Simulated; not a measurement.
**Where the states of Ge lie**

Space group Fd-3m:1 (No. 227). a = 5.675 Å, b = 5.675 Å, c = 5.675 Å, α = 90.00°, β = 90.00°, γ = 90.00°
```tsv
atom	site	symmetry	x	y	z
Ge	8b	-43m	0.0000	0.0000	0.5000
```

The runs use the primitive cell with vectors (0.000, 2.837, 2.837), (2.837, 0.000, 2.837), (2.837, 2.837, 0.000) Å, to which the k mesh refers.

Structure from Materials Project entry mp-32 (possibly hypothetical), not relaxed further.

Method: DFT, r2SCAN, all-electron LAPW, scalar-relativistic.

Numerical set-up: a Γ-centred 11×11×11 k mesh, Fermi–Dirac smearing of 0.05 eV, basis error target 1 meV/atom, no spin polarisation.

States per eV and cell, averaged over 0.4 eV, from -9.8 to 2.4 eV, with energies (bin centres) from the valence-band top; empty bins are left out. The partial columns, the largest 2 alone, are projections on Löwdin-orthogonalised atomic shells (those that the program's projection atoms carry: the occupied ones and, for some elements, an empty d or f shell; other empty shells have no column), summed over atoms of an element. Weights on diffuse s and p shells depend on that basis and aren't pure angular character.

```json
{"E (eV)": "-9.7", "total": "0.49", "Ge 4p": "0.16", "Ge 4s": "0.33"}
{"E (eV)": "-9.3", "total": "0.10", "Ge 4p": "0.03", "Ge 4s": "0.06"}
{"E (eV)": "-8.9", "total": "0.09", "Ge 4p": "0.03", "Ge 4s": "0.06"}
{"E (eV)": "-8.5", "total": "0.47", "Ge 4p": "0.18", "Ge 4s": "0.28"}
{"E (eV)": "-8.1", "total": "0.64", "Ge 4p": "0.27", "Ge 4s": "0.37"}
{"E (eV)": "-7.7", "total": "1.03", "Ge 4p": "0.51", "Ge 4s": "0.51"}
{"E (eV)": "-7.3", "total": "0.62", "Ge 4p": "0.31", "Ge 4s": "0.31"}
{"E (eV)": "-6.9", "total": "0.45", "Ge 4p": "0.22", "Ge 4s": "0.23"}
{"E (eV)": "-6.5", "total": "0.35", "Ge 4p": "0.18", "Ge 4s": "0.17"}
{"E (eV)": "-6.1", "total": "0.28", "Ge 4p": "0.14", "Ge 4s": "0.14"}
{"E (eV)": "-5.7", "total": "0.23", "Ge 4p": "0.12", "Ge 4s": "0.11"}
{"E (eV)": "-5.3", "total": "0.18", "Ge 4p": "0.09", "Ge 4s": "0.09"}
{"E (eV)": "-4.9", "total": "0.15", "Ge 4p": "0.08", "Ge 4s": "0.07"}
{"E (eV)": "-4.5", "total": "0.39", "Ge 4p": "0.32", "Ge 4s": "0.06"}
{"E (eV)": "-4.1", "total": "1.27", "Ge 4p": "1.18", "Ge 4s": "0.08"}
{"E (eV)": "-3.7", "total": "1.01", "Ge 4p": "0.92", "Ge 4s": "0.08"}
{"E (eV)": "-3.3", "total": "1.31", "Ge 4p": "1.22", "Ge 4s": "0.08"}
{"E (eV)": "-2.9", "total": "1.45", "Ge 4p": "1.37", "Ge 4s": "0.06"}
{"E (eV)": "-2.5", "total": "1.33", "Ge 4p": "1.27", "Ge 4s": "0.05"}
{"E (eV)": "-2.1", "total": "1.24", "Ge 4p": "1.19", "Ge 4s": "0.04"}
{"E (eV)": "-1.7", "total": "1.15", "Ge 4p": "1.12", "Ge 4s": "0.03"}
{"E (eV)": "-1.3", "total": "0.72", "Ge 4p": "0.70", "Ge 4s": "0.01"}
{"E (eV)": "-0.9", "total": "0.39", "Ge 4p": "0.38", "Ge 4s": "0.01"}
{"E (eV)": "-0.5", "total": "0.19", "Ge 4p": "0.18", "Ge 4s": "0.00"}
{"E (eV)": "-0.1", "total": "0.04", "Ge 4p": "0.04", "Ge 4s": "0.00"}
{"E (eV)": "0.7", "total": "0.04", "Ge 4p": "0.02", "Ge 4s": "0.02"}
{"E (eV)": "1.1", "total": "0.36", "Ge 4p": "0.20", "Ge 4s": "0.14"}
{"E (eV)": "1.5", "total": "0.92", "Ge 4p": "0.53", "Ge 4s": "0.31"}
{"E (eV)": "1.9", "total": "1.66", "Ge 4p": "1.01", "Ge 4s": "0.52"}
{"E (eV)": "2.3", "total": "1.44", "Ge 4p": "0.90", "Ge 4s": "0.42"}
```

Question: Which of the resolved shells contributes most in the top eV of the valence band?

Answer: Ge 4p, with 97 % of all states there; Ge 4s follows with 1 %.

Run time: the run behind this (2 atoms in its input) took 26 s of wall time on one thread (processor not recorded). The program was a development build.
